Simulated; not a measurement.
## Structure optimisation: vanadium, bcc

Computed with DFT, r2SCAN, plane waves (500 eV) with PAW, scalar-relativistic. (PAW data from PBE, frozen cores regenerated.)

k-point mesh 15×15×15, Fermi-Dirac smearing 0.1 eV, no spin polarisation. Cell and atoms relax.

Starting structure:

```yaml
crystal:
  lattice:
    - [-1.512, 1.512, 1.512]
    - [1.512, -1.512, 1.512]
    - [1.512, 1.512, -1.512]
  atoms:
    - { symbol: V, position: [0.0, 0.0, 0.0] }
hamiltonian:
  xc: r2scan
  pseudopotentials:
    kind: paw
    paw:
      V: "pseudopotentials/V.paw"
basis:
  ecutwfc: 500
  fft_grid_basis: typed
kpoints:
  mp_grid: { grid: [15, 15, 15], shift: [0, 0, 0] }
magnetization:
  spin_polarized: false
scf:
  occupations: { method: fermi_dirac, width: 0.1 }
relax:
  max_steps: 60
  f_tol: 0.01
  cell: {}
```

Problem. What cell does the relaxation end in?

Solution. Im-3m with a = 2.984 Å; 13.28 Å³ per atom against 13.83 at the start (-4.0 %).

Problem. How much energy does the relaxation gain?

Solution. 12.7 meV per atom.

Run time: the r2SCAN relaxation behind this took 21 s of wall time on one thread (processor not recorded). The program was a development build.
